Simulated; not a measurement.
# Tl2O3, one structure, two calculations

Cell: a Materials Project structure (computed, not necessarily an observed phase).

Space group Ia-3 (No. 206); a = 10.6173 Å.

| site | Wyckoff | site symmetry | x | y | z |
| --- | --- | --- | --- | --- | --- |
| Tl1 | 8a | .-3. | 0.0000 | 0.5000 | 0.0000 |
| Tl5 | 24d | 2.. | 0.7500 | 0.2170 | 0.0000 |
| O | 48e | 1 | 0.4043 | 0.1384 | 0.3668 |

One atom of each set is listed; the run and its k-mesh use a cell of 40 atoms with edges of 9.19, 9.19, 9.19 Å.

First run. All values are calculated (DFT, PBE, plane waves and PAW, scalar-relativistic, 420 eV cutoff, Γ-centred 3×3×3 k-points, Fermi–Dirac smearing 0.02 eV), not measured.

```
site  V_zz (10²¹ V/m²)     η
 Tl1             16.24  0.00
 Tl5             12.97  0.80
   O              3.05  0.53
```

Second run. The same atoms and settings, except that the mesh is 4×4×4 and the Fermi–Dirac smearing is 0.05 eV.

Q: What does the second run give?

A: 

| site | V_zz | η | change of V_zz |
| --- | --- | --- | --- |
| Tl1 | 16.24 | 0.00 | 0.00 |
| Tl5 | 13.00 | 0.80 | +0.03 |
| O | 3.04 | 0.54 | -0.01 |

No V_zz moves by more than 0.03.

At this cell the principal stresses reach 5 GPa in size with PBE, which can matter for small gradients. Spin–orbit coupling is left out, which by the program's warning shifts gradients at and beside heavy atoms such as Tl by some per cent, and by up to a factor of two. Semilocal functionals make gaps too small and can close them, so the real compound need not be a metal.

Cost: of two timed runs behind this (inputs of 40 atoms), the shorter needed 20 s of wall time and the longer 36 s, on 4 threads of Arm Neoverse V1. Launch command: `dft run input.yaml --threads 4 --pin off --max-ram 8192MiB --backend cpu --events-out ev --progress --plain --runs-dir out`. The hosts were shared with other jobs. The program was a development build.
